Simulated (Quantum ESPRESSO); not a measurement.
# NiTe2 (Melonite) (P-3m1) in Quantum ESPRESSO: reference runs

Reference runs on NiTe2 (Melonite): the cell as given and a disturbed copy.

All numbers are computed with Quantum ESPRESSO 7.5; they aren't measurements. Logs are shortened: lines on timing, memory, paths and dates and some standing lists are left out, and cuts for length are marked.

## Step 1: The crystal as given

The structure is trigonal, space group P-3m1 (No. 164). The conventional cell has a = 3.861 Å, b = 3.861 Å, c = 5.297 Å, α = 90.00°, β = 90.00°, γ = 120.00°. Te (site symmetry 3m) has 3 Ni at 2.59 Å as nearest neighbours. Ni (site symmetry -3m) is surrounded by 6 Te at 2.59 Å.

## Step 2: Single point, PBE, collinear spin, ferromagnetic start

pw.in

```
&CONTROL
  calculation = 'scf'
  prefix = 'pwscf'
  outdir = './tmp'
  pseudo_dir = './pseudo'
  tprnfor = .true.
  tstress = .true.
  disk_io = 'nowf'
/
&SYSTEM
  ibrav = 0
  nat = 3
  ntyp = 2
  ecutwfc = 55
  ecutrho = 440
  nbnd = 25
  occupations = 'smearing'
  smearing = 'fd'
  degauss = 0.00367493
  nspin = 2
  starting_magnetization(1) = 0
  starting_magnetization(2) = 0.0556
/
&ELECTRONS
  conv_thr = 6d-10
  electron_maxstep = 120
  mixing_beta = 0.3
/
ATOMIC_SPECIES
Te   127.6000 Te_pbe_v1.uspp.F.UPF
Ni    58.6934 ni_pbe_v1.4.uspp.F.UPF
CELL_PARAMETERS angstrom
   3.8610000000    0.0000000000    0.0000000000
  -1.9305000000    3.3437240840    0.0000000000
   0.0000000000    0.0000000000    5.2970000000
ATOMIC_POSITIONS crystal
Te     0.6666666667    0.3333333333    0.7500000000
Te     0.3333333333    0.6666666667    0.2500000000
Ni     0.0000000000    0.0000000000    0.0000000000
K_POINTS automatic
8 8 5 0 0 0
```

Potentials or basis: SSSP 1.3 efficiency PBE.

Run with:

```console
> OMP_NUM_THREADS=1 mpirun -n 2 pw.x -nk 2 -in pw.in > pw.out
```

pw.out:

```text
This program is part of the open-source Quantum ESPRESSO suite
     for quantum simulation of materials; please cite
         "P. Giannozzi et al., J. Phys.:Condens. Matter 21 395502 (2009);
         "P. Giannozzi et al., J. Phys.:Condens. Matter 29 465901 (2017);
         "P. Giannozzi et al., J. Chem. Phys. 152 154105 (2020);
     in publications or presentations arising from this work. More details at

     Message from routine setup:
     using ibrav=0 with symmetry is DISCOURAGED, use correct ibrav instead

     K-points division:     npool     =       2
     Subspace diagonalization in iterative solution of the eigenvalue problem:
     a serial algorithm will be used

     G-vector sticks info
     --------------------
     sticks:   dense  smooth     PW     G-vecs:    dense   smooth      PW
     Sum        1627     805    241                71869    25367    4069

     Using Slab Decomposition

     bravais-lattice index     =            0
     lattice parameter (alat)  =       7.2962  a.u.
     unit-cell volume          =     461.4842 (a.u.)^3
     number of atoms/cell      =            3
     number of atomic types    =            2
     number of electrons       =        30.00
     number of Kohn-Sham states=           25
     kinetic-energy cutoff     =      55.0000  Ry
     charge density cutoff     =     440.0000  Ry
     scf convergence threshold =      6.0E-10
     mixing beta               =       0.3000
     number of iterations used =            8  plain     mixing
     Exchange-correlation=  SLA  PW   PBX  PBC
                           (   1   4   3   4   0   0   0)

     celldm(1)=   7.296233  celldm(2)=   0.000000  celldm(3)=   0.000000
     celldm(4)=   0.000000  celldm(5)=   0.000000  celldm(6)=   0.000000

     crystal axes: (cart. coord. in units of alat)
               a(1) = (   1.000000   0.000000   0.000000 )
               a(2) = (  -0.500000   0.866025   0.000000 )
               a(3) = (   0.000000   0.000000   1.371924 )

     reciprocal axes: (cart. coord. in units 2 pi/alat)
               b(1) = (  1.000000  0.577350 -0.000000 )
               b(2) = (  0.000000  1.154701  0.000000 )
               b(3) = (  0.000000 -0.000000  0.728903 )

     PseudoPot. # 1 for Te read from file:
     Te_pbe_v1.uspp.F.UPF
     Pseudo is Ultrasoft + core correction, Zval =  6.0
     Generated by new atomic code, or converted to UPF format
     Using radial grid of  891 points,  5 beta functions with:
                l(1) =   0
                l(2) =   0
                l(3) =   1
                l(4) =   1
                l(5) =   2
     Q(r) pseudized with  6 coefficients,  rinner =    1.800   1.800   1.800
                                                       1.800   1.800

     PseudoPot. # 2 for Ni read from file:
     ni_pbe_v1.4.uspp.F.UPF
     Pseudo is Ultrasoft + core correction, Zval = 18.0
     Generated by new atomic code, or converted to UPF format
     Using radial grid of  865 points,  6 beta functions with:
                l(1) =   0
                l(2) =   0
                l(3) =   1
                l(4) =   1
                l(5) =   2
                l(6) =   2
     Q(r) pseudized with 10 coefficients,  rinner =    0.980   0.980   0.980
                                                       0.980   0.980

     atomic species   valence    mass     pseudopotential
     Te                6.00   127.60000     Te( 1.00)
     Ni               18.00    58.69340     Ni( 1.00)

     Starting magnetic structure
     atomic species   magnetization
     Te              0.000
     Ni              0.056

     12 Sym. Ops., with inversion, found

   Cartesian axes

     site n.     atom                  positions (alat units)
         1        Te     tau(   1) = (   0.5000000   0.2886751   1.0289433  )
         2        Te     tau(   2) = (  -0.0000000   0.5773503   0.3429811  )
         3        Ni     tau(   3) = (   0.0000000   0.0000000   0.0000000  )

     number of k points=    40  Fermi-Dirac smearing, width (Ry)=  0.0037
                       cart. coord. in units 2pi/alat
        k(    1) = (   0.0000000   0.0000000   0.0000000), wk =   0.0031250
        k(    2) = (   0.0000000   0.0000000   0.1457806), wk =   0.0062500
        k(    3) = (   0.0000000   0.0000000   0.2915613), wk =   0.0062500
        k(    4) = (   0.0000000   0.1443376   0.0000000), wk =   0.0187500
        k(    5) = (   0.0000000   0.1443376   0.1457806), wk =   0.0187500
        k(    6) = (   0.0000000   0.1443376   0.2915613), wk =   0.0187500
[... 32 lines left out ...]
        k(   39) = (  -0.1250000   0.5051815  -0.1457806), wk =   0.0375000
        k(   40) = (  -0.1250000   0.5051815  -0.2915613), wk =   0.0375000

     Dense  grid:    71869 G-vectors     FFT dimensions: (  50,  50,  72)

     Smooth grid:    25367 G-vectors     FFT dimensions: (  36,  36,  48)

     Check: negative core charge=   -0.000001
     Generating pointlists ...
     new r_m :   0.2770 (alat units)  2.0211 (a.u.) for type    1
     new r_m :   0.2770 (alat units)  2.0211 (a.u.) for type    2

     Initial potential from superposition of free atoms

     starting charge      27.9996, renormalised to      30.0000
     Starting wfcs are   21 randomized atomic wfcs +    4 random wfcs

     Self-consistent Calculation

     iteration #  1     ecut=    55.00 Ry     beta= 0.30
     Davidson diagonalization with overlap
     ethr =  1.00E-02,  avg # of iterations =  7.0

     total energy              =    -378.94675202 Ry
     estimated scf accuracy    <      46.77057741 Ry
[... 204 lines left out ...]
     iteration # 22     ecut=    55.00 Ry     beta= 0.30
     Davidson diagonalization with overlap
     ethr =  8.04E-12,  avg # of iterations =  2.1

     Magnetic moment per site  (integrated on atomic sphere of radius R)
     atom   1 (R=0.277)  charge=  2.8087  magn= -0.0000
     atom   2 (R=0.277)  charge=  2.8087  magn= -0.0000
     atom   3 (R=0.277)  charge= 16.9360  magn=  0.0001

     End of self-consistent calculation

 ------ SPIN UP ------------

          k = 0.0000 0.0000 0.0000 (  3209 PWs)   bands (ev):

   -93.9657 -54.3870 -54.3870 -54.3558  -4.2224  -0.9346   3.4655   5.9671
     5.9671   7.4094   7.4094   7.8620   9.8031   9.8031  10.4603  10.4603
    11.8085  13.0594  15.0594  15.9988  15.9988  19.2618  19.2618  19.5424
    19.5425
[... 269 lines left out ...]
   -93.9656 -54.3878 -54.3873 -54.3557  -1.9477  -1.6379   3.5219   4.1531
     6.0329   6.1841   7.0282   7.4696   7.6117   7.8768   8.2695  10.2138
    11.4339  14.3138  14.8772  16.1498  17.5568  17.8881  20.2574  20.6919
    21.3679

 ------ SPIN DOWN ----------

          k = 0.0000 0.0000 0.0000 (  3209 PWs)   bands (ev):

   -93.9656 -54.3870 -54.3870 -54.3558  -4.2224  -0.9347   3.4655   5.9671
     5.9671   7.4094   7.4094   7.8620   9.8031   9.8031  10.4603  10.4603
    11.8085  13.0594  15.0593  15.9988  15.9988  19.2618  19.2618  19.5424
    19.5425
[... 269 lines left out ...]
   -93.9655 -54.3877 -54.3872 -54.3556  -1.9477  -1.6380   3.5219   4.1531
     6.0329   6.1841   7.0282   7.4696   7.6117   7.8768   8.2695  10.2139
    11.4339  14.3138  14.8772  16.1498  17.5568  17.8881  20.2574  20.6918
    21.3679

     the Fermi energy is     9.5002 ev

!    total energy              =    -396.31901801 Ry
     estimated scf accuracy    <          5.9E-10 Ry
     smearing contrib. (-TS)   =      -0.00151905 Ry
     internal energy E=F+TS    =    -396.31749896 Ry

     The total energy is F=E-TS. E is the sum of the following terms:
     one-electron contribution =    -344.93674633 Ry
     hartree contribution      =     185.43624567 Ry
     xc contribution           =     -64.51958522 Ry
     ewald contribution        =    -172.29741308 Ry

     total magnetization       =     0.00 Bohr mag/cell
     absolute magnetization    =     0.00 Bohr mag/cell

     convergence has been achieved in  22 iterations

     Forces acting on atoms (cartesian axes, Ry/au):

     atom    1 type  1   force =    -0.00000000   -0.00000000   -0.00460648
     atom    2 type  1   force =     0.00000000   -0.00000000    0.00460648
     atom    3 type  2   force =     0.00000000    0.00000000    0.00000000

     Total force =     0.006515     Total SCF correction =     0.000003

     Computing stress (Cartesian axis) and pressure

          total   stress  (Ry/bohr**3)                   (kbar)     P=       18.93
   0.00015508  -0.00000000   0.00000000           22.81       -0.00        0.00
  -0.00000000   0.00015508   0.00000000           -0.00       22.81        0.00
   0.00000000   0.00000000   0.00007583            0.00        0.00       11.16

=------------------------------------------------------------------------------=
   JOB DONE.
=------------------------------------------------------------------------------=
```

Run time: 91 s. Hardware: 2 MPI ranks of Arm Neoverse V2, shared host; peak memory 0.5 GiB.

What came out:

```yaml
Free_energy: -5392.1949 eV
Pressure: 1.9 GPa
Largest_force: 0.118 eV/Å
Band_gap_on_the_k_mesh: none (metal or under the smearing width)
Net_moment: 0.00 μB per cell
Absolute_moment: 0.00 μB per cell
Valence_electrons_inside_the_program's_atomic_spheres: Te 2.81; Ni 16.94
```

Forces on the atoms (eV/Å):
```
Te   0.000  0.000 -0.118
Te   0.000  0.000  0.118
Ni   0.000  0.000  0.000
```

Stress tensor (GPa, compression positive):
```
2.28 0.00 0.00
0.00 2.28 0.00
0.00 0.00 1.12
```

Levels at points of the mesh, in eV from the Fermi level:
Spin up:
| k point | band 13 | band 14 | band 15 | band 16 | band 17 | band 18 |
| --- | --- | --- | --- | --- | --- | --- |
| (0.00, 0.00, 0.00) | 0.30 | 0.30 | 0.96 | 0.96 | 2.31 | 3.56 |
| (0.00, -0.50, 0.00) | -1.91 | -1.87 | -1.73 | -0.02 | 2.02 | 3.26 |
Spin down:
```tsv
k point	band 13	band 14	band 15	band 16	band 17	band 18
(0.00, 0.00, 0.00)	0.30	0.30	0.96	0.96	2.31	3.56
(0.00, -0.50, 0.00)	-1.91	-1.87	-1.73	-0.02	2.02	3.26
```

The run has no spin-orbit coupling, so splittings on Te are missing.

## Step 3: Single point, PBE, collinear spin, ferromagnetic start (atoms moved at random, drawn with an rms of 0.05 Å)

pw.in: that of step 2 with these lines changed.

```diff
@@ -36,5 +36,5 @@
 ATOMIC_POSITIONS crystal
-Te     0.6666666667    0.3333333333    0.7500000000
-Te     0.3333333333    0.6666666667    0.2500000000
-Ni     0.0000000000    0.0000000000    0.0000000000
+Te     0.6746690000    0.3384560000    0.7502290000
+Te     0.3236500000    0.6687970000    0.2528640000
+Ni    -0.0139760000    0.0058710000   -0.0050080000
 K_POINTS automatic
```

Potentials or basis: SSSP 1.3 efficiency PBE.

Run with:

```console
> OMP_NUM_THREADS=1 mpirun -n 2 pw.x -nk 2 -in pw.in > pw.out
```

Wall time 4.8 min (2 MPI ranks of Arm Neoverse V2, shared host); peak memory 0.78 GiB.

Results (log left out):

* Free energy: -5392.1740 eV
* Pressure: 1.8 GPa
* Largest force: 0.595 eV/Å
* Band gap on the k mesh: none (metal or under the smearing width)
* Net moment: 0.00 μB per cell
* Absolute moment: 0.00 μB per cell
* Valence electrons inside the program's atomic spheres: Te 2.60, 2.59; Ni 16.76

Forces in eV/Å, atoms in the order of the input:
```
Te  -0.365  0.056 -0.241
Te  -0.136  0.042 -0.064
Ni   0.501 -0.098  0.305
```

Stress tensor (GPa, compression positive):
```
 2.25 -0.51  0.69
-0.51  2.21 -0.06
 0.69 -0.06  0.97
```

Levels at points of the mesh, in eV from the Fermi level:
Spin up:
```
            k point  band 12  band 13  band 14  band 15  band 16  band 17  band 18  band 19
 (0.00, 0.00, 0.00)    -1.64     0.21     0.44     0.88     1.01     2.33     3.57     5.54
(0.00, -0.50, 0.00)    -2.79    -1.90    -1.85    -1.72    -0.02     1.99     3.30     5.77
(0.50, -0.50, 0.00)    -2.81    -1.91    -1.87    -1.71     0.03     1.99     3.30     5.75
(-0.50, 0.00, 0.00)    -2.77    -1.88    -1.83    -1.73    -0.11     2.04     3.27     5.79
```
Spin down:
```
            k point  band 11  band 12  band 13  band 14  band 15  band 16  band 17  band 18  band 19  band 20
 (0.00, 0.00, 0.00)    -2.07    -1.64     0.21     0.44     0.88     1.01     2.33     3.57     5.54     6.39
(0.00, -0.50, 0.00)    -2.97    -2.79    -1.90    -1.85    -1.72    -0.02     1.99     3.30     5.77     5.93
(0.50, -0.50, 0.00)    -2.95    -2.81    -1.91    -1.87    -1.71     0.04     1.99     3.30     5.75     5.84
(-0.50, 0.00, 0.00)    -3.07    -2.77    -1.88    -1.83    -1.73    -0.11     2.04     3.27     5.79     6.12
```

The run has no spin-orbit coupling, so splittings on Te are missing.
